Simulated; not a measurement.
# NbRu (P4/mmm): further runs

One crystal, NbRu, is run at these levels: r2SCAN; tasks: relaxation of cell and atoms.

Everything below comes from runs of the program. Logs are shortened: lines on timing, memory, paths and dates and some standing lists are left out, and cuts for length are marked.

### Step 1. Starting point

It takes space group P4/mmm (No. 123, tetragonal). The conventional cell has a = 3.000 Å, b = 3.000 Å, c = 3.380 Å, α = 90.00°, β = 90.00°, γ = 90.00°. Around Ru (site symmetry 4/mmm) lie 8 Nb at 2.71 Å and 4 Ru at 3.00 Å. Around Nb (site symmetry 4/mmm) lie 8 Ru at 2.71 Å and 4 Nb at 3.00 Å.

### Step 2. Relaxation of cell and atoms, r2SCAN

File input.yaml:

```yaml
crystal:
  lattice:
    - [3.0, 0.0, 0.0]
    - [0.0, 3.0, 0.0]
    - [0.0, 0.0, 3.38]
  atoms:
    - { symbol: Ru, position: [0.5, 0.5, 0.5] }
    - { symbol: Nb, position: [0.0, 0.0, 0.0] }
hamiltonian:
  xc: r2scan
  pseudopotentials: { kind: paw }
kpoints:
  mp_grid: { grid: [9, 9, 8] }
scf:
  occupations: { method: fermi_dirac, width: 0.05 }
output:
  forces: true
  stress: true
  eigenvalues: true
  write_density: true
  write_potential: true
  elf: true
  volumetric_format: npy
relax:
  f_tol: 0.01
  max_steps: 40
  cell: { stress_tol: 0.05 }
```

Potentials or basis: built-in PAW.

On the command line:

```console
> dft run input.yaml --threads 2 --pin off --max-ram 5632MiB --backend cpu --events-out ev --progress --plain --runs-dir out
```

The log of the run:

```text
Warning: RAYON_NUM_THREADS=2 ignored (pool sized by the plan → 2); use --threads N
Engine: dft, x86_64-unknown-linux-gnu
Pseudopotentials: kind: paw
Pseudopotential: Ru, paw, valence charge 16, recommended cutoff 500 eV (meta_gga), Ru.paw
Pseudopotential: Nb, paw, valence charge 13, recommended cutoff 500 eV (meta_gga), Nb.paw
Functional definition: r2SCAN
  parameter k0 = 0.174
  parameter k1 = 0.065
  parameter a1 = 4.9479
  exchange = r2scan_x(k0 = k0, k1 = k1, a1 = a1)
  correlation = r2scan_c
Crystal: 2 atoms, lattice volume = 30.420 Å³
Basis set: ecut = 500 eV, 805 PW (Γ), exchange–correlation on 96×96×100 points (64 copies of the dense FFT grid, shifted against one another)
Bands: 19, of which v1, the nominal top of the filled ones, is band 15 counted from 1 (14 counted from 0)
Symmetry: 16 space group operations
Space group: P4/mmm (ITA 123), of the structure as read, at distance tolerance 3.1e-5 Å
k-points: 75 of 648
Non-local potential: Ru, projectors of the file, l = 0: 3, l = 1: 2, l = 2: 2, l = 3: 1
Non-local potential: Nb, projectors of the file, l = 0: 3, l = 1: 2, l = 2: 2, l = 3: 1
PAW form: soft (Blöchl's): semilocal exchange-correlation on the pseudo side does not see the compensation charge
PAW frozen core: Ru, regenerated for the run's functional (the file was generated under x = pbe(κ = 0.804, μ = 0.2195149727645171), c = pbe(β = 0.06672455060314922))
PAW frozen core: Nb, regenerated for the run's functional (the file was generated under x = pbe(κ = 0.804, μ = 0.2195149727645171), c = pbe(β = 0.06672455060314922))
PAW one-centre angular grid: Ru, 590 points (default); XC on 160 Gauss nodes
PAW one-centre angular grid: Nb, 590 points (default); XC on 160 Gauss nodes
Initial density: superposition of atomic densities (neutral atoms: chi_scale 0, normalization atom), corrected by the library's trained network
Initial wavefunctions: pseudopotential atomic-orbital guess
Functional: x = r2scan, c = r2scan; τ floored in thin density (d = 2e-4 eV/Å³)
SCF iter   1: F=—  HF=-10454.773800 eV  |F-HF|=—  |Δ(HF+E_count)|=         —  Δρ=1.70e-2  dr2=1.63e-1  dr2_τ=3.25e-2  ethr=1.77e-3  ⟨swp⟩=5.1  Hψ=6184  notcnv=0
preconditioner: auto → none  [metal: Δε(μ)=0.015 eV  Ē_g=5.657 eV  σ=0.050 eV  W_gap=0.07  n_scr=6 (ndim 8)  ℏωp=24.3 eV  f_vac=0.000  D(μ)=3.22/eV (n_scr^D=40)  sad-step TF]
SCF iter   2: F=—  HF=-10454.760827 eV  |F-HF|=—  |Δ(HF+E_count)|=   1.30e-2  Δρ=1.07e-2  dr2=2.91e-2  dr2_τ=1.36e-2  ethr=5.63e-4  ⟨swp⟩=2.0  Hψ=2307  notcnv=0  defer=1
SCF iter   3: F=—  HF=-10454.759129 eV  |F-HF|=—  |Δ(HF+E_count)|=   1.70e-3  Δρ=3.96e-3  dr2=4.66e-3  dr2_τ=4.79e-4  ethr=1.01e-4  ⟨swp⟩=2.0  Hψ=2215  notcnv=0  defer=1
SCF iter   4: F=—  HF=-10454.759107 eV  |F-HF|=—  |Δ(HF+E_count)|=   2.13e-5  Δρ=1.64e-3  dr2=2.26e-4  dr2_τ=4.18e-5  ethr=1.61e-5  ⟨swp⟩=1.1  Hψ=1432  notcnv=0  defer=1
SCF iter   5: F=—  HF=-10454.759267 eV  |F-HF|=—  |Δ(HF+E_count)|=   1.60e-4  Δρ=4.20e-4  dr2=2.24e-5  dr2_τ=1.92e-6  ethr=7.80e-7  ⟨swp⟩=2.8  Hψ=2589  notcnv=0  defer=1
SCF iter   6: F=—  HF=-10454.759277 eV  |F-HF|=—  |Δ(HF+E_count)|=   1.04e-5  Δρ=7.88e-5  dr2=8.41e-7  dr2_τ=5.57e-8  ethr=7.72e-8  ⟨swp⟩=2.7  Hψ=2167  notcnv=0  defer=1
SCF iter   7: F=-10454.759278 eV  HF=-10454.759278 eV  |F-HF|=9.49e-9  |Δ(HF+E_count)|=   4.98e-7  Δρ=8.83e-6  dr2=1.86e-8  dr2_τ=2.77e-9  ethr=3.45e-10  ⟨swp⟩=9.2  Hψ=10156  notcnv=0
SCF 1 converged in 7 iterations: F = -10454.759278 eV  dr2 = 1.86e-8
relax step   1: F+E_penalty+E_count = -10454.75927774 eV  Δ(F+E_penalty+E_count) = +0.000e0 eV  max|allowed force component| = 2.524e-29 eV/Å  Δτ_max = 0.0000 Å  P = +9.831 GPa  Ω = 30.420 Å³  (7 SCF iters, dr2 threshold 1.00e-7 eV, accepted)
Crystal: 2 atoms, lattice volume = 33.623 Å³
Basis set: ecut = 500 eV, 873 PW (Γ), exchange–correlation on 96×96×100 points (64 copies of the dense FFT grid, shifted against one another)
Initial density: handed on by an earlier stage of this run
Initial wavefunctions: those handed on with the density
iter 1 solved again at ethr=1.27e-3 eV; its pass at ethr=3.10e-3 eV (dr2=3.68e-1 eV) is discarded
SCF iter   1: F=—  HF=-10454.168591 eV  |F-HF|=—  |Δ(HF+E_count)|=         —  Δρ=2.55e-2  dr2=3.70e-1  dr2_τ=4.34e-1  ethr=1.27e-3  ⟨swp⟩=1.0  Hψ=9051  notcnv=0
preconditioner: auto → none  [metal: Δε(μ)=0.018 eV  Ē_g=4.931 eV  σ=0.050 eV  W_gap=0.09  n_scr=6 (ndim 8)  ℏωp=23.1 eV  f_vac=0.000  D(μ)=3.37/eV (n_scr^D=40)]
SCF iter   2: F=—  HF=-10455.207401 eV  |F-HF|=—  |Δ(HF+E_count)|=    1.04e0  Δρ=9.30e-2  dr2=5.50e0  dr2_τ=4.04e-1  ethr=1.27e-3  ⟨swp⟩=2.7  Hψ=2864  notcnv=0  recentre
SCF iter   3: F=—  HF=-10454.693786 eV  |F-HF|=—  |Δ(HF+E_count)|=   5.14e-1  Δρ=5.67e-3  dr2=5.77e-3  dr2_τ=1.32e-3  ethr=1.27e-3  ⟨swp⟩=2.2  Hψ=2859  notcnv=0
SCF iter   4: F=—  HF=-10454.694159 eV  |F-HF|=—  |Δ(HF+E_count)|=   3.73e-4  Δρ=3.81e-3  dr2=2.18e-3  dr2_τ=4.21e-4  ethr=1.99e-5  ⟨swp⟩=1.8  Hψ=1957  notcnv=0
[... 37 lines left out ...]
SCF iter   1: F=—  HF=-10454.797137 eV  |F-HF|=—  |Δ(HF+E_count)|=         —  Δρ=8.55e-5  dr2=3.76e-6  dr2_τ=9.28e-6  ethr=1.31e-8  ⟨swp⟩=2.0  Hψ=7467  notcnv=0
preconditioner: auto → none  [metal: Δε(μ)=0.024 eV  Ē_g=5.344 eV  σ=0.050 eV  W_gap=0.12  n_scr=6 (ndim 8)  ℏωp=23.8 eV  f_vac=0.000  D(μ)=2.79/eV (n_scr^D=28)]
SCF iter   2: F=—  HF=-10454.797152 eV  |F-HF|=—  |Δ(HF+E_count)|=   1.51e-5  Δρ=2.55e-4  dr2=3.74e-5  dr2_τ=3.01e-6  ethr=1.30e-8  ⟨swp⟩=2.0  Hψ=2452  notcnv=0  recentre
SCF iter   3: F=—  HF=-10454.797148 eV  |F-HF|=—  |Δ(HF+E_count)|=   4.10e-6  Δρ=3.44e-5  dr2=1.68e-7  dr2_τ=1.54e-8  ethr=1.30e-8  ⟨swp⟩=2.0  Hψ=1928  notcnv=0
SCF iter   4: F=-10454.797148 eV  HF=-10454.797148 eV  |F-HF|=1.60e-8  |Δ(HF+E_count)|=   7.02e-8  Δρ=1.52e-5  dr2=3.18e-8  dr2_τ=4.88e-9  ethr=1.65e-10  ⟨swp⟩=7.5  Hψ=7927  notcnv=0
SCF 5 converged in 4 iterations: F = -10454.797148 eV  dr2 = 3.18e-8
relax step   5: F+E_penalty+E_count = -10454.79714838 eV  Δ(F+E_penalty+E_count) = -1.214e-5 eV  max|allowed force component| = 3.944e-31 eV/Å  Δτ_max = 0.0000 Å  P = +0.001 GPa  Ω = 31.551 Å³  energy of the carried Pulay correction = -7.188e-4 eV  (4 SCF iters, dr2 threshold 4.79e-8 eV, accepted)
Initial wavefunctions: pseudopotential atomic-orbital guess (no wavefunctions were taken with the density)
iter 1 solved again at ethr=5.21e-8 eV; its pass at ethr=3.10e-3 eV (dr2=1.51e-5 eV) is discarded
SCF iter   1: F=—  HF=-10454.797804 eV  |F-HF|=—  |Δ(HF+E_count)|=         —  Δρ=3.66e-4  dr2=1.48e-6  dr2_τ=8.00e-6  ethr=5.21e-8  ⟨swp⟩=3.0  Hψ=10329  notcnv=0
SCF iter   2: F=—  HF=-10454.797900 eV  |F-HF|=—  |Δ(HF+E_count)|=   9.66e-5  Δρ=1.83e-4  dr2=4.13e-7  dr2_τ=4.21e-6  ethr=5.11e-9  ⟨swp⟩=2.0  Hψ=1932  notcnv=0
SCF iter   3: F=—  HF=-10454.797937 eV  |F-HF|=—  |Δ(HF+E_count)|=   3.65e-5  Δρ=9.05e-5  dr2=4.33e-6  dr2_τ=3.60e-7  ethr=1.42e-9  ⟨swp⟩=2.0  Hψ=2397  notcnv=0  recentre
SCF iter   4: F=—  HF=-10454.797936 eV  |F-HF|=—  |Δ(HF+E_count)|=   2.41e-7  Δρ=1.98e-5  dr2=4.49e-8  dr2_τ=4.38e-8  ethr=1.42e-9  ⟨swp⟩=2.0  Hψ=2343  notcnv=0
SCF iter   5: F=—  HF=-10454.797937 eV  |F-HF|=—  |Δ(HF+E_count)|=   3.31e-7  Δρ=4.18e-6  dr2=1.15e-9  dr2_τ=1.01e-9  ethr=1.55e-10  ⟨swp⟩=2.5  Hψ=1865  notcnv=0
SCF iter   6: F=—  HF=-10454.797937 eV  |F-HF|=—  |Δ(HF+E_count)|=   9.39e-9  Δρ=5.17e-7  dr2=8.84e-11  dr2_τ=2.01e-11  ethr=3.97e-12  ⟨swp⟩=2.0  Hψ=2531  notcnv=0
SCF iter   7: F=-10454.797937 eV  HF=-10454.797937 eV  |F-HF|=0.00e0  |Δ(HF+E_count)|=  3.64e-11  Δρ=1.02e-7  dr2=1.28e-12  dr2_τ=5.43e-13  ethr=1.00e-12  ⟨swp⟩=5.5  Hψ=6177  notcnv=0
SCF 6 converged in 7 iterations: F = -10454.797937 eV  dr2 = 1.28e-12
relax step   6: F+E_penalty+E_count = -10454.79793679 eV  Δ(F+E_penalty+E_count) = -7.884e-4 eV  max|allowed force component| = 3.155e-30 eV/Å  Δτ_max = 0.0000 Å  P = +0.015 GPa  Ω = 31.551 Å³  stress off target by 1.87e-2 GPa  SCF on the basis re-selected at this cell (its energy is not comparable with the rows above)  (7 SCF iters)
basis re-selected at this cell: Δ(F+E_penalty+E_count) = -7.884e-4 eV, ΔP = +0.015 GPa vs the last step (what re-selecting the basis moved, of the pressure what is left beyond the Pulay correction that the steps carried, after the strain that the cell walked since its last selection, with what the two solves' SCF thresholds leave and, on support functions, any second-order correction that the steps lacked; it is no measure of the basis error at this ecutwfc). This SCF's stress stands 1.87e-2 GPa from its target on what of the cell is left free (relax.cell.stress_tol is 5.00e-2 GPa) and its largest allowed force component is 3.16e-30 eV/Å (relax.f_tol is 1.00e-2 eV/Å): within both
SCF converged after 7 iterations
Free energy (F): -10454.797937 eV
Harris-Foulkes:  -10454.797937 eV  (|F-HF|=0.00e0)
Internal energy: -10454.776013 eV  (E = F + TS)
E sigma→0 (E₀):  -10454.786975 eV
Entropy (-TS):   -0.021924 eV (-10.962 meV/atom)
Fermi energy:    20.872089 eV
--- Per-component energies (eV) ---
  E_band       = -164.675072
  E_kinetic    = 908.737174
  E_local      = -2059.968488  (includes V_loc(G=0)·N_el)
  E_nonlocal   = 461.258348
  E_hartree    = 666.261727
  E_xc         = -354.369067
  E_vxc        = -504.259483  (∫ρ·V_xc dr)
  E_paw        = -6569.050772  (= ΣΔE_a)
  E_vpaw       = -336.673824  (= ΣTr[D̂ρ^β])
  E_aug_tail   = 0.000093  (compensation charges beyond the density's cutoff)
  E_vtau       = 33.707632  (kinetic-family band-sum trace: ∫τ·v_τ [+ j·A + Jᵃ·Aᵃ] dr)
  E_ewald      = -3507.141642
  E_core_change = -0.503386  (= ΣΔE_core)
  E_smearing   = -0.021924  (= −TS)
  E_closure    = -0.000000  (closes the sum)
  Σ components = -10454.797937   (vs F -10454.797937, Δ=0.00e0)
--- Forces (eV/Å), atoms counted from 1 ---
  atom   1  Ru     0.00000000    -0.00000000     0.00000000
  atom   2  Nb     0.00000000     0.00000000     0.00000000
  max |Σ_I F_I| component: 6.31e-30 eV/Å
--- Stress (GPa, compression-positive) ---
        0.018651       0.000000       0.000000
        0.000000       0.018651       0.000000
        0.000000       0.000000       0.009083
  P = ⅓ Tr σ = 0.0155 GPa (0.155 kbar)
--- Band table (eV; the first three rows and the last of 75) ---
  k-point 0: bands = ["-54.2573", "-36.4652", "-23.4913", "-23.4138", "-23.4138", "-11.6813", "-11.5222", "-11.5222", "12.9998", "14.8827", "15.0973", "18.3726", "18.3726", "19.2282", "21.2493", "22.5163", "24.5997", "24.7044", "24.7044"]
  k-point 1: bands = ["-54.2568", "-36.4641", "-23.4963", "-23.4123", "-23.4123", "-11.7207", "-11.5235", "-11.5235", "13.3073", "15.1060", "15.2508", "18.4196", "18.4196", "19.3122", "20.8935", "22.4917", "24.0494", "24.0494", "24.4305"]
  k-point 2: bands = ["-54.2554", "-36.4615", "-23.5085", "-23.4088", "-23.4088", "-11.8150", "-11.5268", "-11.5268", "14.1593", "15.6765", "15.6985", "18.5694", "18.5694", "19.5365", "19.9963", "22.2949", "22.8182", "22.8182", "24.0074"]
  k-point 74: bands = ["-54.2286", "-36.3487", "-23.5544", "-23.5533", "-23.5095", "-12.0058", "-12.0028", "-11.8221", "16.9527", "17.1444", "17.4193", "17.8830", "18.0597", "18.1177", "20.5773", "21.3781", "24.1129", "24.8283", "29.1228"]
--- Relaxed structure (5 steps of the walk, 4 accepted, 1 SCFs on fresh bases) ---
  F+E_penalty+E_count = -10454.79793679 eV   max|allowed force component| = 3.155e-30 eV/Å   (the final SCF, on the basis selected at the relaxed cell)
  cell:  # Å, volume = 31.5508 Å³
    - [3.057002363033077, -1.8653274347514e-34, 0.0]
    - [-1.8508675321564278e-34, 3.057002363033077, 0.0]
    - [0.0, 0.0, 3.376129180155068]
  atoms:
    - { symbol: Ru, position: [0.5, 0.5, 0.5] }
    - { symbol: Nb, position: [8.777024486139747e-37, 1.2538606408771066e-37, 0.0] }
```

Run time: 11 s. Hardware: 2 threads of Intel Xeon 6975P-C (Granite Rapids), shared host; peak memory 0.49 GiB.

What came out:

- Free energy: -10454.7979 eV
- Relaxed volume: 15.78 Å³/atom
- Relaxed cell: a = 3.057 Å, b = 3.057 Å, c = 3.376 Å, α = 90.00°, β = 90.00°, γ = 90.00°
- Space group after relaxing (to 0.05 Å): P4/mmm (No. 123)
- Energy gained by relaxing: 19.3 meV/atom
- Ionic steps: 5
- Pressure after relaxing: 0.0 GPa
- Band gap on the k mesh: none (metal or under the smearing width)

The path:
```csv
step,energy change (eV),largest force (eV/Å),volume (Å³)
1,0.0000,0.0000,30.42
2,-0.0371,0.0000,31.68
3,-0.0379,0.0000,31.56
4,-0.0379,0.0000,31.55
5,-0.0387,0.0000,31.55
```

Final structure:
```yaml
crystal:
  lattice:
    - [3.05700, 0.00000, 0.00000]
    - [0.00000, 3.05700, 0.00000]
    - [0.00000, 0.00000, 3.37613]
  atoms:
    - { symbol: Ru, position: [0.50000, 0.50000, 0.50000] }
    - { symbol: Nb, position: [0.00000, 0.00000, 0.00000] }
```

Levels at points of the mesh, in eV from the Fermi level:
```csv
k point,band 12,band 13,band 14,band 15,band 16,band 17
"(0.00, 0.00, 0.00)",-2.50,-2.50,-1.64,0.38,1.64,3.73
"(0.00, 0.00, -0.50)",-2.65,-1.92,-1.92,-0.94,0.25,0.45
```

Caveat: the plane-wave basis is chosen anew once the cell has moved, so the energies of steps on either side of that aren't comparable; the PAW data sets come from PBE, with cores solved anew for the run's functional, which leaves a small shift of forces and pressure. Zero-point motion and thermal expansion aren't in these numbers.

### Step 3. Relaxation of cell and atoms, r2SCAN, target pressure 2 GPa, at which the enthalpy is minimised

input.yaml, as its differences from that of step 2:

```diff
@@ -19,6 +19,2 @@
   eigenvalues: true
-  write_density: true
-  write_potential: true
-  elf: true
-  volumetric_format: npy
 relax:
@@ -26,2 +22,2 @@
   max_steps: 40
-  cell: { stress_tol: 0.05 }
+  cell: { stress_tol: 0.05, p_target: 2.0 }
```

Potentials or basis: built-in PAW.

On the command line:

```console
> dft run input.yaml --threads 2 --pin off --max-ram 5632MiB --backend cpu --events-out ev --progress --plain --runs-dir out
```

It took 11 s on 2 threads of Intel Xeon 6975P-C (Granite Rapids), shared host; peak memory 0.49 GiB.

It converged, with:

```yaml
Free_energy: -10454.7964 eV
Relaxed_volume: 15.65 Å³/atom
Relaxed_cell: a = 3.049 Å, b = 3.049 Å, c = 3.367 Å, α = 90.00°, β = 90.00°, γ = 90.00°
Space_group_after_relaxing_to_0.05_Å: P4/mmm (No. 123)
Energy_change_on_relaxing_the_enthalpy_is_what_falls: -18.5 meV/atom
Ionic_steps: 5
Pressure_after_relaxing: 2.0 GPa
Band_gap_on_the_k_mesh: none (metal or under the smearing width)
```

The path:
```tsv
step	energy change (eV)	largest force (eV/Å)	volume (Å³)
1	0.0000	0.0000	30.42
2	-0.0371	0.0000	31.39
3	-0.0365	0.0000	31.31
4	-0.0365	0.0000	31.30
5	-0.0371	0.0000	31.30
```

Final structure:
```
Ru Nb
1.0
     3.04917    0.00000    0.00000
     0.00000    3.04917    0.00000
     0.00000    0.00000    3.36668
Ru Nb
1 1
Direct
  0.50000 0.50000 0.50000
  0.00000 0.00000 0.00000
```

Levels at points of the mesh, in eV from the Fermi level:
```tsv
k point	band 12	band 13	band 14	band 15	band 16	band 17
(0.00, 0.00, 0.00)	-2.53	-2.53	-1.66	0.38	1.66	3.77
(0.00, 0.00, -0.50)	-2.69	-1.94	-1.94	-0.95	0.26	0.45
```

Caveat: the plane-wave basis is chosen anew once the cell has moved, so the energies of steps on either side of that aren't comparable; the PAW data sets come from PBE, with cores solved anew for the run's functional, which leaves a small shift of forces and pressure.

### Step 4. Relaxation of cell and atoms, r2SCAN, target pressure 5 GPa, at which the enthalpy is minimised

input.yaml, as its differences from that of step 3:

```diff
@@ -22,2 +22,2 @@
   max_steps: 40
-  cell: { stress_tol: 0.05, p_target: 2.0 }
+  cell: { stress_tol: 0.05, p_target: 5.0 }
```

Potentials or basis: built-in PAW.

On the command line:

```console
> dft run input.yaml --threads 2 --pin off --max-ram 5632MiB --backend cpu --events-out ev --progress --plain --runs-dir out
```

The log of the run:

```text
Warning: RAYON_NUM_THREADS=2 ignored (pool sized by the plan → 2); use --threads N
Engine: dft, x86_64-unknown-linux-gnu
Pseudopotentials: kind: paw
Pseudopotential: Ru, paw, valence charge 16, recommended cutoff 500 eV (meta_gga), Ru.paw
Pseudopotential: Nb, paw, valence charge 13, recommended cutoff 500 eV (meta_gga), Nb.paw
Functional definition: r2SCAN
  parameter k0 = 0.174
  parameter k1 = 0.065
  parameter a1 = 4.9479
  exchange = r2scan_x(k0 = k0, k1 = k1, a1 = a1)
  correlation = r2scan_c
Crystal: 2 atoms, lattice volume = 30.420 Å³
Basis set: ecut = 500 eV, 805 PW (Γ), exchange–correlation on 96×96×100 points (64 copies of the dense FFT grid, shifted against one another)
[... 110 lines left out ...]
--- Stress (GPa, compression-positive) ---
        5.012178       0.000000       0.000000
        0.000000       5.012178       0.000000
        0.000000       0.000000       4.969180
  P = ⅓ Tr σ = 4.9978 GPa (49.978 kbar)
--- Band table (eV; the first three rows and the last of 75) ---
  k-point 0: bands = ["-53.8043", "-35.9536", "-23.0474", "-22.9614", "-22.9614", "-11.1712", "-11.0035", "-11.0035", "13.4055", "15.1979", "15.4190", "18.7909", "18.7909", "19.6689", "21.7338", "23.0326", "25.1812", "25.2913", "25.2913"]
  k-point 1: bands = ["-53.8037", "-35.9525", "-23.0527", "-22.9598", "-22.9598", "-11.2140", "-11.0051", "-11.0051", "13.7198", "15.4303", "15.5757", "18.8394", "18.8394", "19.7552", "21.3648", "23.0099", "24.6132", "24.6132", "25.0053"]
  k-point 2: bands = ["-53.8021", "-35.9497", "-23.0656", "-22.9558", "-22.9558", "-11.3162", "-11.0090", "-11.0090", "14.5885", "16.0268", "16.0326", "18.9941", "18.9941", "19.9858", "20.4376", "22.8175", "23.3446", "23.3446", "24.5656"]
  k-point 74: bands = ["-53.7727", "-35.8272", "-23.1122", "-23.1110", "-23.0672", "-11.5204", "-11.5169", "-11.3258", "17.3573", "17.5485", "17.8431", "18.3089", "18.4803", "18.5472", "21.0549", "21.8790", "24.6742", "25.4093", "29.7691"]
--- Relaxed structure (4 steps of the walk, 3 accepted, 1 SCFs on fresh bases) ---
  F+E_penalty+E_count = -10454.78864018 eV   max|allowed force component| = 5.285e-29 eV/Å   (the final SCF, on the basis selected at the relaxed cell)
  cell:  # Å, volume = 30.9467 Å³
    - [3.0378048195498284, 4.6271688303910696e-35, 0.0]
    - [4.6271688303910696e-35, 3.0378048195498284, 0.0]
    - [0.0, 0.0, 3.3534703844872484]
  atoms:
    - { symbol: Ru, position: [0.49999999999999994, 0.49999999999999994, 0.49999999999999994] }
    - { symbol: Nb, position: [-1.8807909613156597e-36, -2.5077212817542132e-37, 0.0] }
```

It took 9.2 s on 2 threads of Intel Xeon 6975P-C (Granite Rapids), shared host; peak memory 0.49 GiB.

What came out:

```yaml
Free_energy: -10454.7886 eV
Relaxed_volume: 15.47 Å³/atom
Relaxed_cell: a = 3.038 Å, b = 3.038 Å, c = 3.353 Å, α = 90.00°, β = 90.00°, γ = 90.00°
Space_group_after_relaxing_to_0.05_Å: P4/mmm (No. 123)
Energy_change_on_relaxing_the_enthalpy_is_what_falls: -14.7 meV/atom
Ionic_steps: 4
Pressure_after_relaxing: 5.0 GPa
Band_gap_on_the_k_mesh: none (metal or under the smearing width)
```

Step by step:
```tsv
step	energy change (eV)	largest force (eV/Å)	volume (Å³)
1	0.0000	0.0000	30.42
2	-0.0302	0.0000	30.99
3	-0.0290	0.0000	30.95
4	-0.0294	0.0000	30.95
```

Final structure:
```cif
data_structure
_symmetry_space_group_name_H-M 'P 1'
_symmetry_Int_Tables_number 1
_cell_length_a 3.0378
_cell_length_b 3.0378
_cell_length_c 3.3535
_cell_angle_alpha 90.000
_cell_angle_beta 90.000
_cell_angle_gamma 90.000
_cell_volume 30.95
loop_
_atom_site_label
_atom_site_type_symbol
_atom_site_fract_x
_atom_site_fract_y
_atom_site_fract_z
_atom_site_occupancy
Ru1 Ru 0.50000 0.50000 0.50000 1
Nb1 Nb 0.00000 0.00000 0.00000 1
```

Caveat: the plane-wave basis is chosen anew once the cell has moved, so the energies of steps on either side of that aren't comparable; the PAW data sets come from PBE, with cores solved anew for the run's functional, which leaves a small shift of forces and pressure.

(Part 1 of 2 ends here.)
